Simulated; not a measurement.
Runs of the program on As. The typed cell holds 2 atoms: a = 2.704 Å, b = 2.704 Å, c = 5.407 Å, α = 90.00°, β = 90.00°, γ = 90.00°. This isn't the form of As at room conditions, which is rhombohedral.

```tsv
screening (1/Å)	gap on the mesh (eV)	largest force (eV/Å)
0.2	none	0.31
0.15	none	0.31
0.1	none	(a)
0.3	none	0.31
0.4	none	0.30
0.6	none	0.28
```

Alike in all rows: task single point; level HSE06 form with a typed share of exact exchange; potentials or basis built-in PAW; no spin polarisation; cell all atoms moved at random, sigma 0.1 Å a component; k mesh 5 × 5 × 3; cutoff (eV) 420; smearing fermi-dirac 0.05 eV; the mesh is coarse, so values aren't converged.

Problem. Fill in the values left out.

Solution. (a) 0.29.

Caveats: all runs use coarse meshes; the PAW data sets come from PBE, with cores solved anew for the run's functional, which leaves a small shift of forces and pressure.

A k mesh can miss the band edges, and the runs leave out spin-orbit coupling on As.

A gap of «none» marks a metal or a gap under the smearing width.

Not every run made on this cell is shown here.

Cost: 6 timed runs behind this (inputs of 2 atoms) needed 11 to 18 s of wall time each (median 15 s), on one NVIDIA H100 GPU, with 2 threads of AMD EPYC 7R13 (Zen 3). The hosts were shared, so the times are rough. The program was a development build.
